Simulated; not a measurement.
Crystal: MnO.

```
Mn O
1.0
     0.00000    2.22200    2.22200
     2.22200    0.00000    2.22200
     2.22200    2.22200    0.00000
Mn O
1 1
Direct
  0.00000 0.00000 0.00000
  0.50000 0.50000 0.50000
```

Below is the output of the program for this cell. Logs are shortened: lines on timing, memory, paths and dates and some standing lists are left out, and cuts for length are marked.

```text
Warning: output.stress: scf.convergence.dr2_threshold = 1e-7 eV (the SCF's general default) is looser than the 2e-10 eV advised for a printed stress (1e-10 eV for each atom of the cell: 2). What an SCF threshold leaves in a stress goes as its square root, and in the free energy as the threshold itself, and one threshold admits the most on a small cell: of the crystals measured, under no hybrid functional and no lock of the moments, on runs that ended without the residual-converged pass, on stresses that held no estimate of that error, the worst erred by over 100 MPa in a component at 1e-7 eV an atom and by under 5 at 1e-10. Set scf.convergence.dr2_threshold to 2e-10 eV or tighter. The threshold is an SCF's pass mark: one that does not reach it within its budget of iterations ends unconverged, or closes short of it on a stop that the run arms, and scf.convergence.dr2_threshold's page says what that costs each kind of run
Warning: RAYON_NUM_THREADS=2 ignored (pool sized by the plan → 2); use --threads N
Engine: dft, aarch64-unknown-linux-gnu
Pseudopotentials: kind: paw
Pseudopotential: Mn, paw, valence charge 15, recommended cutoff 420 eV (normal), Mn.paw
Pseudopotential: O, paw, valence charge 6, recommended cutoff 420 eV (normal), O.paw
Functional definition: PBE
  parameter kappa = 0.804
  parameter beta = 0.06672455060314922
  exchange = pbe_x(kappa = kappa, mu = beta*pi^2/3)
  correlation = pbe_c(beta = beta)
Crystal: 2 atoms, lattice volume = 21.941 Å³
Basis set: ecut = 420 eV, 411 PW (Γ), exchange–correlation on 48×48×48 points (8 copies of the dense FFT grid, shifted against one another)
Bands: 15, of which v1, the nominal top of the filled ones, is band 11 counted from 1 (10 counted from 0)
Symmetry: 48 space group operations
Space group: Fm-3m (ITA 225), of the structure as read, at distance tolerance 2.8e-5 Å
k-points: 35 of 729
Non-local potential: Mn, projectors of the file, l = 0: 3, l = 1: 2, l = 2: 3, l = 3: 1
Non-local potential: O, projectors of the file, l = 0: 2, l = 1: 2, l = 2: 1
PAW form: soft (Blöchl's): semilocal exchange-correlation on the pseudo side does not see the compensation charge
PAW one-centre angular grid: Mn, 590 points (default); XC on 64 Gauss nodes
PAW one-centre angular grid: O, 110 points (default); XC on 64 Gauss nodes
Initial density: superposition of atomic densities (chi_scale 0.1, normalization cell, long waves kept (reshape's long-wave potential 0.00 eV rms))
Initial wavefunctions: pseudopotential atomic-orbital guess
Functional: x = pbe(κ = 0.804, μ = 0.2195149727645171), c = pbe(β = 0.06672455060314922)
SCF iter   1: F=—  HF=-4468.718362 eV  |F-HF|=—  |Δ(HF+E_count)|=         —  Δρ=2.56e-1 (↑2.56e-1 ↓2.56e-1)  dr2=5.80e1  dr2_m=0.00e0  M=0.000 μB ∫|m|=0.000 μB  β_m=0.30  ethr=3.10e-3  ⟨swp⟩=3.5  Hψ=2237  notcnv=0
preconditioner: auto → none  [metal: Δε(μ)=0.025 eV  Ē_g=9.069 eV  σ=0.050 eV  W_gap=0.12  n_scr=8 (ndim 8)  ℏωp=28.6 eV  f_vac=0.000  D(μ)=5.32/eV (n_scr^D=112)  sad-step TF]
[... 13 lines left out ...]
Stability checked in part: among states of this total moment the steps that led to this state did not find it unstable. No probe was made; neither looks for a lower state of another moment (fixed_total_moment; see scf.lower_state_search)
Magnetization: 0.0000 μB (10.5000 up, 10.5000 down)
Absolute magnetization: 0.0000 μB (∫|ρ↑−ρ↓|)
Spin contamination: 0.0000 ħ² per cell (⟨S²⟩ above its minimum at these occupations)
Per-site moments (μB) at R_I (Å): [(0.0, 0.9165751361250001), (0.0, 0.9165751361250001)]
Free energy (F): -4464.041359 eV
Harris-Foulkes:  -4464.041359 eV  (|F-HF|=9.12e-10)
Internal energy: -4463.976531 eV  (E = F + TS)
E sigma→0 (E₀):  -4464.008945 eV
Entropy (-TS):   -0.064828 eV (-32.414 meV/atom)
Fermi energy:    12.923172 (↑ 12.923172, ↓ 12.923172) eV
--- Per-component energies (eV) ---
  E_band       = -251.621841
  E_kinetic    = 474.250547
  E_local      = -2218.139319  (includes V_loc(G=0)·N_el)
  E_nonlocal   = 295.293049
  E_hartree    = 885.484901
  E_xc         = -183.713040
  E_vxc        = -234.673732  (∫ρ·V_xc dr)
  E_paw        = -1460.647767  (= ΣΔE_a)
  E_vpaw       = -339.324930  (= ΣTr[D̂ρ^β])
  E_aug_tail   = 0.002356  (compensation charges beyond the density's cutoff)
  E_ewald      = -2256.507257
  E_smearing   = -0.064828  (= −TS)
  E_closure    = 0.000000  (closes the sum)
  Σ components = -4464.041359   (vs F -4464.041359, Δ=0.00e0)
--- Forces (eV/Å), atoms counted from 1 ---
  atom   1  Mn    -0.00000000    -0.00000000    -0.00000000
  atom   2  O      0.00000000     0.00000000     0.00000000
  max |Σ_I F_I| component: 2.08e-29 eV/Å
--- Stress (GPa, compression-positive) ---
      -33.791291       0.000000       0.000000
        0.000000     -33.791291      -0.000000
        0.000000       0.000000     -33.791291
  P = ⅓ Tr σ = -33.7913 GPa (-337.913 kbar)
--- Band table (eV; the first three rows and the last of 70) ---
  k-point 0 ↑: bands = ["-66.3981", "-35.1486", "-35.1486", "-35.1486", "-7.2755", "9.1603", "9.1603", "9.1603", "11.7796", "11.7796", "11.7796", "12.3398", "12.3398", "13.2775", "27.7696"]
  k-point 1 ↑: bands = ["-66.3973", "-35.1568", "-35.1496", "-35.1496", "-7.1787", "8.4262", "8.8587", "8.8587", "11.9037", "11.9037", "11.9047", "12.6859", "12.6859", "13.9960", "26.5559"]
  k-point 2 ↑: bands = ["-66.3953", "-35.1776", "-35.1522", "-35.1522", "-6.9238", "7.1067", "8.2781", "8.2781", "12.1580", "12.1882", "12.1882", "13.4286", "13.4286", "15.3971", "24.3867"]
  k-point 34 ↓: bands = ["-66.3891", "-35.1969", "-35.1884", "-35.1727", "-6.3270", "6.5755", "7.0608", "7.3409", "12.1713", "12.5507", "13.0910", "13.1003", "13.8959", "20.7542", "21.7462"]
```

Task: What input gives this log?

Result: Single point with PBE, collinear spin, program default start. The files as run (others can give the same):

input.yaml
```yaml
crystal:
  lattice:
    - [0.0, 2.22200033, 2.22200033]
    - [2.22200033, 0.0, 2.22200033]
    - [2.22200033, 2.22200033, 0.0]
  atoms:
    - { symbol: Mn, position: [0.0, 0.0, 0.0] }
    - { symbol: O, position: [0.5, 0.5, 0.5] }
hamiltonian:
  xc: pbe
  pseudopotentials: { kind: paw }
magnetization:
  spin_polarized: true
  initial_magnetization: 0.0
  spin_locking: { lock_magnetization: hard }
kpoints:
  mp_grid: { grid: [9, 9, 9] }
scf:
  occupations: { method: fermi_dirac, width: 0.05 }
  lower_state_search: "off"
output:
  forces: true
  stress: true
  eigenvalues: true
```

Potentials or basis: built-in PAW.
The run is started by
```console
$ dft run input.yaml --threads 2 --pin off --max-ram 5632MiB --backend cpu --events-out ev --progress --plain --runs-dir out
```

Caveat: the pressure on the cell as given is tens of GPa; the pressure holds a Pulay correction of +0.6 GPa for the finite cutoff; the total moment is fixed, so each spin has its own Fermi level; the thresholds are loose for stress.

The PBE single point behind this (2 atoms in its input) took 0.68 s (wall time) on 2 threads of Arm Neoverse V2, with a peak memory of 0.27 GiB. The host was shared, so the time is rough. The program was a development build.
